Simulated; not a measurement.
# Monolayer SnO: simulated STM, part 2 of 2

Aim: relax monolayer SnO, then simulate its STM images at several biases.

DFT PBE+D3(BJ), scalar-relativistic, plane waves, PAW.

## 4. Relaxing the atoms

Input file input.yaml:

```yaml
crystal:
  lattice:
    - [3.8099855914, -0.2547822139, 0.0]
    - [0.2569969022, 3.8098368436, 0.0]
    - [0.0, 0.0, 19.3656217968]
  atoms:
    - { symbol: Sn, position: [0.9852442195, 0.9852442195, 0.4389221317] }
    - { symbol: O, position: [0.9852545735, 0.485257298, 0.5000036583] }
    - { symbol: O, position: [0.485257298, 0.9852545735, 0.5000036583] }
    - { symbol: Sn, position: [0.485243909, 0.485243909, 0.5610778683] }
basis:
  ecutwfc: 420.0
  fft_grid_basis: typed
kpoints:
  mp_grid: { grid: [7, 7, 1] }
hamiltonian:
  xc: pbe
  dispersion: d3bj
scf:
  occupations: { method: gaussian, width: 0.05 }
output:
  forces: true
  eigenvalues: true
efield:
  axis: 3
  dipole_correction: true
  ramp_width: 0.04
relax:
  adjacent_minimum: "off"
  f_tol: 0.04
  max_steps: 40
```

Started as:

```sh
$ dft run input.yaml --threads 1 --pin off --max-ram 2211MiB --backend cpu --events-out ev --progress --plain --runs-dir out
```

What it wrote:

```text
Warning: the atoms were moved onto the symmetric positions of the space group found under crystal.symmetry.tolerance 1.0e-5 (fractional; no operation is sought that the atoms, as they stand in a round, miss by more than twice it, and no atom is moved by as much as it), and the run uses the moved positions. Before a round's move an operation carried an atom to 6.58e-5 Å from where it should land, the largest such distance. Atom 3 (counting from 0) moved farthest, by 3.29e-5 Å; the longest move in fractions of the cell, of whichever atom, is 0.86 of the tolerance, in 1 round. To run the atoms as typed, lower crystal.symmetry.tolerance until the operations that they miss are no longer found, or set crystal.symmetry.detect: false (a key that needs symmetry detection or time reversal refuses this as the deck is read). The positions used, in the order of the run's atom list: position: [0.98525, 0.98525, 0.4389221317]; position: [0.98525, 0.48524999999999996, 0.5000036583]; position: [0.48524999999999996, 0.98525, 0.5000036583]; position: [0.48524999999999996, 0.48524999999999996, 0.5610778683]; The lattice was moved too: crystal.lattice keeps the space group found at crystal.symmetry.tolerance 1.0e-5 only nearly: the operation that it misses by the most changes a squared length by the fraction 4.14e-11. The run uses the lattice that is a stretch of the typed one, with no rotation, onto the one that keeps every operation to a double's rounding (on a very oblique basis the stretch itself rounds by more); the deck's lattice vector that moved farthest moved by 3.95e-11 Å. To run the lattice as typed, set crystal.symmetry.detect: false, as for the atoms. crystal.lattice made exact, in Å and degrees: [[3.8099855913606113, -0.254782213897343, 0.0], [0.2569969022026341, 3.8098368436393897, 0.0], [0.0, 0.0, 19.3656217968]]. Pasted over the deck's crystal.lattice, beside positions in fractional coordinates, it runs the same cell (given as lengths and angles, that cell in the form's own orientation, a rigid turn of the misfit's size from the one run here, for which a checkpoint.post_process_only pass over this run's state can be refused: where this run relaxes nothing, give such a pass this deck's own crystal.lattice, as typed; behind a relaxation, as crystal.lattice, the state's own cell, identity.cell in its checkpoint.json), and a matrix so pasted ends this notice, except on a very skew basis of the lattice, where the rounding of the pasted numbers themselves can read as a misfit: the cell is then moved again, and that move is told again. The lattice as run is in this notice's lattice.as_run_ang field (Run.prep()["deck_notices"] in Python, the deck_notice line of an events file, deck_notices of dft run --dry-run=json, or deck_notices in record.json in the deck's checkpoint.write directory).
Warning: RAYON_NUM_THREADS=1 ignored (pool sized by the plan → 1); use --threads N
Engine: dft, x86_64-unknown-linux-gnu
Pseudopotentials: kind: paw
Pseudopotential: Sn, paw, valence charge 14, recommended cutoff 420 eV (normal), Sn.paw
Pseudopotential: O, paw, valence charge 6, recommended cutoff 420 eV (normal), O.paw
Functional definition: PBE
  parameter kappa = 0.804
  parameter beta = 0.06672455060314922
  exchange = pbe_x(kappa = kappa, mu = beta*pi^2/3)
  correlation = pbe_c(beta = beta)
Crystal: 4 atoms, lattice volume = 282.368 Å³
Basis set: ecut = 420 eV, 5545 PW (Γ), exchange–correlation on 54×54×270 points (8 copies of the dense FFT grid, shifted against one another)
Bands: 24, of which v1, the nominal top of the filled ones, is band 20 counted from 1 (19 counted from 0)
Symmetry: 4 space group operations
Space group: Cmm2 (ITA 35), of the structure as read, at distance tolerance 6.6e-5 Å
k-points: 16 of 49
Non-local potential: Sn, projectors of the file, l = 0: 2, l = 1: 2, l = 2: 2, l = 3: 2
Non-local potential: O, projectors of the file, l = 0: 2, l = 1: 2, l = 2: 1
PAW form: soft (Blöchl's): semilocal exchange-correlation on the pseudo side does not see the compensation charge
PAW one-centre angular grid: Sn, 590 points (default); XC on 64 Gauss nodes
PAW one-centre angular grid: O, 110 points (default); XC on 64 Gauss nodes
Initial density: superposition of atomic densities (neutral atoms: chi_scale 0, normalization atom), corrected by the library's trained network
Initial wavefunctions: pseudopotential atomic-orbital guess
Functional: x = pbe(κ = 0.804, μ = 0.2195149727645171), c = pbe(β = 0.06672455060314922)
SCF iter   1: F=—  HF=-13183.810780 eV  |F-HF|=—  |Δ(HF+E_count)|=         —  Δρ=2.01e-3  dr2=2.94e-2  ethr=1.77e-3  p=-0.000 e·Å  D=-4.57e-5 V/Å  ΔV_dip=0.00 eV  dr2_dipole=1.92e-10  V_vac-E_F(+/−)=3.64/3.64 eV  ⟨swp⟩=6.9  Hψ=1770  notcnv=0
efield: sawtooth ramp at fractional position 0.9800 (placed from the atoms, in the widest stretch of the axis that holds none; the zero of the levels goes with the place), width 0.0400; the density the first Hamiltonian is built on has a dipole p = -0.000 e·Å; the dipole correction subtracts the counter field D = -4.57e-5 V/Å, which shifts the + side's vacuum level by +0.00 eV against the − side's; the planar-averaged density in the ramp window peaks in size at 2.9e-5 e/Å³
preconditioner: auto → Resta (q_TF=auto, 1.970 Å⁻¹)  ε∞=1.6  [insulator: Δε(μ)=3.051 eV  Ē_g=17.486 eV  σ=0.050 eV  W_gap=1.00  n_scr=40 (ndim 8)  ℏωp=14.0 eV  f_vac=0.684  D(μ)=0.00/eV (n_scr^D=0)  ε∞_Penn≈1.6  vacuum switching on, ρ_ref=2.2e-2 e/Å³]
SCF iter   2: F=—  HF=-13183.812552 eV  |F-HF|=—  |Δ(HF+E_count)|=   1.77e-3  Δρ=2.16e-3  dr2=1.44e-2  ethr=7.35e-5  p=-0.000 e·Å  D=-4.99e-5 V/Å  ΔV_dip=0.00 eV  dr2_dipole=1.00e-9  V_vac-E_F(+/−)=3.85/3.85 eV  ⟨swp⟩=3.7  Hψ=956  notcnv=0
SCF iter   3: F=—  HF=-13183.810402 eV  |F-HF|=—  |Δ(HF+E_count)|=   2.15e-3  Δρ=4.11e-4  dr2=8.90e-4  ethr=3.59e-5  p=-0.000 e·Å  D=-4.32e-5 V/Å  ΔV_dip=0.00 eV  dr2_dipole=1.13e-10  V_vac-E_F(+/−)=3.81/3.81 eV  ⟨swp⟩=2.0  Hψ=553  notcnv=0
SCF iter   4: F=—  HF=-13183.811952 eV  |F-HF|=—  |Δ(HF+E_count)|=   1.55e-3  Δρ=1.24e-4  dr2=7.80e-5  ethr=2.23e-6  p=-0.000 e·Å  D=-3.54e-5 V/Å  ΔV_dip=0.00 eV  dr2_dipole=2.51e-10  V_vac-E_F(+/−)=3.86/3.86 eV  ⟨swp⟩=2.6  Hψ=599  notcnv=0
SCF iter   5: F=—  HF=-13183.812131 eV  |F-HF|=—  |Δ(HF+E_count)|=   1.79e-4  Δρ=3.65e-5  dr2=3.55e-6  ethr=1.00e-7  p=-0.000 e·Å  D=-4.31e-5 V/Å  ΔV_dip=0.00 eV  dr2_dipole=3.72e-10  V_vac-E_F(+/−)=3.87/3.87 eV  ⟨swp⟩=8.8  Hψ=2073  notcnv=0
SCF iter   6: F=-13183.812136 eV  HF=-13183.812135 eV  |F-HF|=5.76e-7  |Δ(HF+E_count)|=   4.35e-6  Δρ=8.69e-6  dr2=2.70e-7  ethr=8.88e-9  p=-0.000 e·Å  D=-2.98e-5 V/Å  ΔV_dip=0.00 eV  dr2_dipole=1.47e-9  V_vac-E_F(+/−)=3.88/3.88 eV  ⟨swp⟩=4.4  Hψ=1524  notcnv=0
SCF 1 converged in 6 iterations: F = -13183.812136 eV  dr2 = 2.70e-7
relax step   1: F+E_penalty+E_count = -13183.81213596 eV  Δ(F+E_penalty+E_count) = +0.000e0 eV  max|allowed force component| = 2.646e-3 eV/Å  Δτ_max = 0.0000 Å  (6 SCF iters, dr2 threshold 4.00e-5 eV, accepted)
Initial density: handed on by an earlier stage of this run
Initial wavefunctions: those handed on with the density
iter 1 solved again at ethr=6.76e-10 eV; its pass at ethr=3.10e-3 eV (dr2=2.71e-7 eV) is discarded
SCF iter   1: F=—  HF=-13183.812090 eV  |F-HF|=—  |Δ(HF+E_count)|=         —  Δρ=8.66e-6  dr2=2.69e-7  ethr=6.76e-10  p=-0.000 e·Å  D=-2.98e-5 V/Å  ΔV_dip=0.00 eV  dr2_dipole=1.63e-9  V_vac-E_F(+/−)=3.88/3.88 eV  ⟨swp⟩=1.0  Hψ=1152  notcnv=0
efield: sawtooth ramp at fractional position 0.9800 (handed on by an earlier solve), width 0.0400; the density the first Hamiltonian is built on has a dipole p = -0.000 e·Å; the dipole correction subtracts the counter field D = -2.98e-5 V/Å, which shifts the + side's vacuum level by +0.00 eV against the − side's; the planar-averaged density in the ramp window peaks in size at 2.2e-6 e/Å³
preconditioner: auto → Resta (q_TF=auto, 1.970 Å⁻¹)  ε∞=1.6  [insulator: Δε(μ)=3.073 eV  Ē_g=17.583 eV  σ=0.050 eV  W_gap=1.00  n_scr=40 (ndim 8)  ℏωp=14.0 eV  f_vac=0.682  D(μ)=0.00/eV (n_scr^D=0)  ε∞_Penn≈1.6  vacuum switching on, ρ_ref=2.2e-2 e/Å³]
SCF iter   2: F=—  HF=-13183.812136 eV  |F-HF|=—  |Δ(HF+E_count)|=   4.57e-5  Δρ=6.57e-6  dr2=1.23e-7  ethr=6.72e-10  p=-0.000 e·Å  D=-4.50e-5 V/Å  ΔV_dip=0.00 eV  dr2_dipole=7.15e-10  V_vac-E_F(+/−)=3.88/3.87 eV  ⟨swp⟩=2.2  Hψ=544  notcnv=0
iter 3 did not close the SCF: its close was put off until two iterations running show no level that it waits for move by more than its bar (scf_convergence_deferred on its scf_iter line)
SCF iter   3: F=-13183.812136 eV  HF=-13183.812136 eV  |F-HF|=1.12e-7  |Δ(HF+E_count)|=   1.27e-7  Δρ=2.99e-6  dr2=2.97e-8  ethr=2.50e-10  p=-0.000 e·Å  D=-3.77e-5 V/Å  ΔV_dip=0.00 eV  dr2_dipole=2.19e-11  V_vac-E_F(+/−)=3.88/3.88 eV  ⟨swp⟩=6.6  Hψ=1549  notcnv=0
iter 4 did not close the SCF: its close was put off until two iterations running show no level that it waits for move by more than its bar (scf_convergence_deferred on its scf_iter line)
SCF iter   4: F=-13183.812136 eV  HF=-13183.812136 eV  |F-HF|=1.04e-8  |Δ(HF+E_count)|=   1.12e-7  Δρ=1.05e-6  dr2=4.62e-9  ethr=7.42e-11  p=-0.000 e·Å  D=-3.53e-5 V/Å  ΔV_dip=0.00 eV  dr2_dipole=2.26e-10  V_vac-E_F(+/−)=3.88/3.88 eV  ⟨swp⟩=3.2  Hψ=1346  notcnv=0
iter 5 did not close the SCF: its close was put off until two iterations running show no level that it waits for move by more than its bar (scf_convergence_deferred on its scf_iter line)
SCF iter   5: F=-13183.812136 eV  HF=-13183.812136 eV  |F-HF|=2.15e-10  |Δ(HF+E_count)|=   1.22e-8  Δρ=2.44e-7  dr2=2.61e-10  ethr=1.16e-11  p=-0.000 e·Å  D=-3.98e-5 V/Å  ΔV_dip=0.00 eV  dr2_dipole=1.82e-11  V_vac-E_F(+/−)=3.88/3.88 eV  ⟨swp⟩=2.2  Hψ=1223  notcnv=0
SCF iter   6: F=-13183.812136 eV  HF=-13183.812136 eV  |F-HF|=7.82e-11  |Δ(HF+E_count)|=  2.18e-10  Δρ=9.59e-8  dr2=1.41e-11  ethr=1.00e-12  p=-0.000 e·Å  D=-3.86e-5 V/Å  ΔV_dip=0.00 eV  dr2_dipole=2.50e-13  V_vac-E_F(+/−)=3.88/3.88 eV  ⟨swp⟩=1.0  Hψ=956  notcnv=0
SCF 2 converged in 6 iterations: F = -13183.812136 eV  dr2 = 1.41e-11
relax step   2: F+E_penalty+E_count = -13183.81213611 eV  Δ(F+E_penalty+E_count) = -1.436e-7 eV  max|allowed force component| = 2.872e-3 eV/Å  Δτ_max = 0.0000 Å  (6 SCF iters, accepted)
SCF converged after 6 iterations
Free energy (F): -13183.812136 eV
Harris-Foulkes:  -13183.812136 eV  (|F-HF|=7.82e-11)
Internal energy: -13183.812136 eV  (E = F + TS)
E sigma→0 (E₀):  -13183.812136 eV
Fermi energy:    -0.345730 eV
Dipole field:    D = -0.000039 V/Å  (p = -0.000061 e·Å, saw-weighted, corrected)
Work function:   Φ+ = 3.8761 eV   Φ− = 3.8752 eV
Levels:          The Fermi level and band energies are counted from a zero that moves with the ramp; work functions are not
--- Per-component energies (eV) ---
  E_band       = -600.424126
  E_kinetic    = 722.319935
  E_local      = -23323.444942  (includes V_loc(G=0)·N_el)
  E_nonlocal   = 31.725829
  E_hartree    = 11564.164001
  E_xc         = -912.404467
  E_vxc        = -379.593692  (∫ρ·V_xc dr)
  E_paw        = -8587.556841  (= ΣΔE_a)
  E_vpaw       = -779.764169  (= ΣTr[D̂ρ^β])
  E_aug_tail   = 0.004809  (compensation charges beyond the density's cutoff)
  E_efield     = 0.000000  (sawtooth field / dipole correction)
  E_vefield    = 0.000000  (∫n·V_field dr)
  E_ewald      = 7321.929389
  E_disp       = -0.549849  (pairwise vdW)
  E_smearing   = -0.000000  (= −TS)
  E_closure    = 0.000000  (closes the sum)
  Σ components = -13183.812136   (vs F -13183.812136, Δ=0.00e0)
--- Forces (eV/Å), atoms counted from 1 ---
  atom   1  Sn    -0.00000000     0.00000000     0.00286969
  atom   2  O     -0.00000000    -0.00000000    -0.00095984
  atom   3  O      0.00000000     0.00000000    -0.00095984
  atom   4  Sn     0.00000000    -0.00000000    -0.00096014
  max |Σ_I F_I| component: 1.01e-5 eV/Å
--- Band table (eV; the first three rows and the last of 16) ---
  k-point 0: bands = ["-22.4497", "-22.0913", "-22.0464", "-22.0461", "-22.0374", "-22.0051", "-21.9992", "-21.9700", "-21.9647", "-21.9647", "-20.5178", "-18.0155", "-8.7670", "-6.5114", "-6.5103", "-5.5820", "-3.9322", "-3.5235", "-3.5159", "-1.9252", "1.2556", "1.3471", "3.3783", "3.4469"]
  k-point 1: bands = ["-22.4404", "-22.0911", "-22.0490", "-22.0458", "-22.0415", "-22.0306", "-22.0023", "-21.9927", "-21.9652", "-21.9559", "-20.3552", "-18.1109", "-8.7166", "-6.5059", "-6.3840", "-5.8438", "-4.1532", "-3.6970", "-3.4794", "-1.8994", "1.7114", "1.7383", "2.9486", "3.6408"]
  k-point 2: bands = ["-22.4143", "-22.1823", "-22.0550", "-22.0506", "-22.0462", "-22.0428", "-21.9946", "-21.9759", "-21.9682", "-21.9520", "-19.9434", "-18.3979", "-8.5446", "-6.6091", "-6.3432", "-6.0196", "-4.5591", "-4.1726", "-3.2723", "-1.8981", "1.9223", "2.1896", "2.7067", "3.3385"]
  k-point 15: bands = ["-22.3850", "-22.3705", "-22.0572", "-22.0564", "-22.0248", "-22.0239", "-21.9611", "-21.9581", "-21.9441", "-21.9425", "-18.9638", "-18.8355", "-9.2699", "-9.1335", "-5.8743", "-5.6486", "-3.1315", "-2.9039", "-2.6437", "-2.4248", "1.1910", "1.4519", "3.2460", "3.3921"]
--- Relaxed structure (2 steps of the walk, 2 accepted, 0 SCFs on fresh bases) ---
  F+E_penalty+E_count = -13183.81213611 eV   max|allowed force component| = 2.872e-3 eV/Å
  atoms:
    - { symbol: Sn, position: [0.9852499999999998, 0.9852499999999997, 0.43892213169999994] }
    - { symbol: O, position: [0.98525, 0.4852499999999998, 0.5000036582999999] }
    - { symbol: O, position: [0.48525000000000007, 0.9852499999999997, 0.5000036582999999] }
    - { symbol: Sn, position: [0.48525, 0.4852499999999998, 0.5610778682999998] }
```

Wall time 23 s (1 thread of Intel Xeon Platinum 8259CL at 2.50GHz (Skylake/Cascade Lake), shared host); peak memory 0.49 GiB.

Relaxation path:

| step | energy from step 1 (eV/cell) | largest force component (eV/Å) |
| --- | --- | --- |
| 1 | 0.0000 | 0.0026 |
| 2 | 0.0000 | 0.0029 |

Step 1 is the start.

From the log: gap on the mesh 3.07 eV.

## 5. Densities by energy window

The windows are in eV from the zero of bias; a denser mesh resolves them.

Input file input.yaml:

```yaml
crystal:
  lattice:
    - [3.8099855914, -0.2547822139, 0.0]
    - [0.2569969022, 3.8098368436, 0.0]
    - [0.0, 0.0, 19.3656217968]
  atoms:
    - { symbol: Sn, position: [0.98525, 0.98525, 0.4389221317] }
    - { symbol: O, position: [0.98525, 0.48525, 0.5000036583] }
    - { symbol: O, position: [0.48525, 0.98525, 0.5000036583] }
    - { symbol: Sn, position: [0.48525, 0.48525, 0.5610778683] }
basis:
  ecutwfc: 420.0
  fft_grid_basis: typed
kpoints:
  mp_grid: { grid: [28, 28, 1] }
hamiltonian:
  xc: pbe
  dispersion: d3bj
scf:
  occupations: { method: gaussian, width: 0.05 }
output:
  forces: true
  eigenvalues: true
  band_densities:
    - { e_range: [-3.55, -2.75] }
    - { e_range: [-2.75, -2.15] }
    - { e_range: [-2.15, -1.8] }
    - { e_range: [-1.8, 0.0] }
    - { e_range: [0.0, 1.8] }
    - { e_range: [1.8, 2.15] }
    - { e_range: [2.15, 2.75] }
  band_residual_tolerance: 1.0e-05
  write_potential: true
  elf: true
  write_density: true
  volumetric_format: npy
efield:
  axis: 3
  dipole_correction: true
  ramp_width: 0.04
checkpoint:
  read: start.run
  write: ck
  compress: false
  write_wavefunctions: false
  write_every: 100000
```

Started as:

```sh
$ dft run input.yaml --threads 1 --pin off --max-ram 2211MiB --backend cpu --events-out ev --progress --plain --runs-dir out
```

What it wrote, shortened:

```text
Warning: RAYON_NUM_THREADS=1 ignored (pool sized by the plan → 1); use --threads N
[...]
[... 4 set-up lines as earlier in the session ...]
[...]
Crystal: 4 atoms, lattice volume = 282.368 Å³
Basis set: ecut = 420 eV, 5545 PW (Γ), exchange–correlation on 54×54×270 points (8 copies of the dense FFT grid, shifted against one another)
Bands: 24, of which v1, the nominal top of the filled ones, is band 20 counted from 1 (19 counted from 0)
[... 2 set-up lines as earlier in the session ...]
k-points: 211 of 784
[...]
  atom   1  Sn    -0.00000000     0.00000000     0.00288616
  atom   2  O     -0.00000000    -0.00000000    -0.00096318
  atom   3  O      0.00000000     0.00000000    -0.00096318
  atom   4  Sn     0.00000000    -0.00000000    -0.00096132
[...]
--- Band table (eV; the first three rows and the last of 211) ---
[... band rows left out ...]
[...]
--- Band densities, each state counted as filled ---
  window                                       electrons  max residual (eV)  cut levels
  e_range: [-3.55, -2.75]                       2.270408             2.5e-9           0
  e_range: [-2.75, -2.15]                       1.428571             2.0e-9           0
  e_range: [-2.15, -1.8]                        0.704082             2.2e-9           0
  e_range: [-1.8, 0]                            1.359694             3.0e-9           0
  e_range: [0, 1.8]                             1.326531             1.7e-6           0
  e_range: [1.8, 2.15]                          1.142857             1.5e-6           0
  e_range: [2.15, 2.75]                         1.387755             1.9e-6           0
```

Run time: 4.5 min. Hardware: 1 thread of Intel Xeon Platinum 8259CL at 2.50GHz (Skylake/Cascade Lake), shared host; peak memory 1.5 GiB.

From the log: gap on the mesh 3.04 eV.

band_densities.tsv:

```
# window	n_electrons	max_residual_ev	n_cut_levels
# fermi_ev = -0.355158
# range_zeros_ev = -0.355158
# range_zeros_ev: from where a range's energies are measured, in spin up and in spin down where the run solves two channels
e_range_-3.55_-2.75	2.270408	2.503e-9	0
e_range_-2.75_-2.15	1.428571	2.023e-9	0
e_range_-2.15_-1.8	0.704082	2.181e-9	0
e_range_-1.8_0	1.359694	2.960e-9	0
e_range_0_1.8	1.326531	1.721e-6	0
e_range_1.8_2.15	1.142857	1.466e-6	0
e_range_2.15_2.75	1.387755	1.888e-6	0
```

## 6. STM images

The STM signal is simulated in the Tersoff–Hamann approximation, with heights counted from the topmost nucleus. Zero bias lies in the gap, 1.52 eV above the top filled level.

Images at several biases, each described by its contrast.

| bias | set point (e/Å³) | corrugation | brightest over |
| --- | --- | --- | --- |
| −2.75 V | 4.5 × 10⁻⁵ | 53 pm | top Sn atoms |
| −2.15 V | 3.8 × 10⁻⁵ | 48 pm | top Sn atoms |
| −1.80 V | 3.4 × 10⁻⁵ | 40 pm | top Sn atoms |
| +1.80 V | 1.2 × 10⁻⁴ | 52 pm | Sn atoms about 2.4 Å below slab's top atoms |
| +2.15 V | 3.6 × 10⁻⁴ | 28 pm | Sn atoms about 2.4 Å below slab's top atoms |
| +2.75 V | 1.1 × 10⁻³ | 13 pm | Sn atoms about 2.4 Å below slab's top atoms |

The slab has a gap of 3.04 eV on its k-mesh, so no current flows between −1.52 V and +1.52 V.

Constant-current image at a set point of 1.1 × 10⁻⁴ e/Å³, bias −1.80 V (filled states), over one surface cell. Columns run along a, rows up along b; exposed atoms at Sn (0.49, 0.49), O (0.99, 0.49), O (0.49, 0.99), Sn (0.99, 0.99).

Ten even steps from ' ' (0.00 pm) to '@' (55.12 pm):
```
    ....::--====++++++++====----::..    
    ..::----==++++++++++++====--::....  
....::::--==++++********++++====--::....
::::----==++******######****++====--::::
::----==++****##############**++====----
====++++**##%%%%%%@@@@@@%%%%####**++====
==++++**####%%@@@@@@@@@@@@%%%%##**++++==
++++****##%%%%@@@@@@@@@@@@@@%%####**++++
++++****##%%%%@@@@@@@@@@@@@@%%####**++++
++++****##%%%%@@@@@@@@@@@@@@%%####**++++
++++++**##%%%%@@@@@@@@@@@@%%%%##****++++
====++**####%%%%@@@@@@@@@@%%####**++++==
======++**####%%%%%%%%%%%%%%##****++====
::::--==++++**############****++==----::
..::::--==++++************++++==--::::..
  ....::--====++++******++++==----::....
    ..::::--====++++++++++====--::..    
      ..::--====++++++++====--::::..    
```

The brightest spots lie over the top Sn atoms; the darkest points are over the Sn atoms about 2.4 Å below the slab's top atoms. The corrugation is 55 pm at a mean tip height of 3.5 Å.

Constant-current image at a set point of 6.6 × 10⁻⁴ e/Å³, bias +1.80 V (empty states), over one surface cell. Columns run along a, rows up along b; exposed atoms at Sn (0.49, 0.49), O (0.99, 0.49), O (0.49, 0.99), Sn (0.99, 0.99).

Values in pm, 9 rows by 10 columns:
```
77.65 76.88 74.89 72.13 69.75 69.00 70.33 72.96 75.59 77.23
76.65 75.56 72.77 68.87 65.41 64.30 66.25 70.04 73.74 76.05
74.49 72.73 68.17 61.49 55.18 53.05 56.75 63.53 69.77 73.53
70.56 67.52 59.19 45.15 28.19 20.94 33.01 49.84 62.21 68.92
69.27 65.76 55.98 38.34 13.25  0.00 20.94 44.38 59.59 67.38
69.99 66.74 57.78 42.25 22.23 13.25 28.19 47.56 61.09 68.25
72.32 69.85 63.29 53.08 42.25 38.34 45.15 56.41 65.69 71.00
76.12 74.85 71.63 67.09 63.03 61.73 64.05 68.51 72.79 75.45
77.48 76.65 74.52 71.57 69.02 68.22 69.65 72.48 75.28 77.03
```

The brightest spots lie over the Sn atoms about 2.4 Å below the slab's top atoms; the darkest points are over the top Sn atoms. The corrugation is 78 pm at a mean tip height of 3.0 Å.

## 7. More from the same densities

Decay of the current with height.

Near 4 Å the plane average falls as exp(−2.43 z/Å), a factor of 11 per ångström, which gives an apparent barrier of 5.6 eV (0.952 eV Å² times the slope squared). The vacuum level lies 3.89 eV above zero bias.

Shares of each window's states by atomic plane (%), top plane first:

```
   window (eV)  states  1 Sn  2 O2  3 Sn
-3.55 to -2.75    2.27    14    71    14
-2.75 to -2.15    1.43    26    47    26
 -2.15 to -1.8    0.70    35    29    35
    -1.8 to +0    1.36    33    34    33
    +0 to +1.8    1.33    42    15    42
 +1.8 to +2.15    1.14    40    20    40
+2.15 to +2.75    1.39    38    25    38
```

## 8. Summary of results

The summary covers parts 1 to 2.

```
                             quantity    value
vacuum level over zero bias, top face  3.89 eV
          gap of the slab on its mesh  3.04 eV
 corrugation at −1.80 V, tip 3.5 Å up    55 pm
 corrugation at +1.80 V, tip 3.0 Å up    78 pm
```

In words: At −1.80 V the brightest spots lie over the top Sn atoms; the darkest points are over the Sn atoms about 2.4 Å below the slab's top atoms. At +1.80 V the brightest spots lie over the Sn atoms about 2.4 Å below the slab's top atoms; the darkest points are over the top Sn atoms. The model has an s-wave tip and no tip-sample forces.

These are semilocal Kohn-Sham gaps, which aren't the measured quantity. Such gaps usually fall short of the measured ones.
